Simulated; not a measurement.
# One relaxed cell of K₄BeAs₂ at several levels

A database entry relaxed whole under r2SCAN at zero pressure (R-3m, No. 166):

```
K Be As
1.0
     2.83710    1.63800    8.61885
    -2.83710    1.63800    8.61885
     0.00000   -3.27600    8.61885
K Be As
4 1 2
Direct
  0.37598 0.37598 0.37598
  0.62402 0.62402 0.62402
  0.20848 0.20848 0.20848
  0.79152 0.79152 0.79152
  0.00000 0.00000 0.00000
  0.08002 0.08002 0.08002
  0.91998 0.91998 0.91998
```

Its volume is 34.33 Å³ an atom, -0.0 % against the entry's 34.33, a cell as deposited in COD (1990).

Single points on this cell with plane-wave PAW DFT (r2SCAN 500 eV, hybrids 420 eV; fermi-dirac occupations of width 0.020 eV; no moments): r2SCAN on a 6×6×6 Γ-centred mesh; HSE06 on a 4×4×4 Γ-centred mesh; PBE0 on a 4×4×4 Γ-centred mesh.

Task: How do gap, pressure and charges move from level to level?

Result: The runs give:

```
 level  gap (eV), or kind  pressure (GPa)  Bader charge of K (e)  Bader charge of Be (e)  Bader charge of As (e)
r2SCAN               1.32             0.0                  +0.75                   +1.45                   -2.23
 HSE06               1.55             0.1                  +0.75                   +1.43                   -2.21
  PBE0               2.18             0.1                  +0.75                   +1.44                   -2.22
```

Under r2SCAN the gap is 1.32 eV, over mesh and band path. HSE06 moves it by +0.23 eV and PBE0 by +0.86 eV; PBE0 keeps its exact exchange at long range, which widens the gap over HSE06's by 0.63 eV on their common mesh.

Caveats: the relaxation kept the start's symmetry; HSE06 is read on its mesh and at the zone's corners, PBE0 on its mesh alone; hybrid pressures are good to a few tenths of a GPa; no spin-orbit coupling, which narrows gaps of heavier elements; pressure is positive in compression.

Timing: 4 timed runs behind this (inputs of 7 atoms) needed 51 s to 6.7 min of wall time each, on 2 threads of Intel Xeon Platinum 8488C (Sapphire Rapids). Launch command: `dft run input.yaml --threads 2 --pin off --max-ram 5632MiB --backend cpu --events-out ev --progress --plain --runs-dir out`. The hosts were shared with other jobs. The program was a development build.
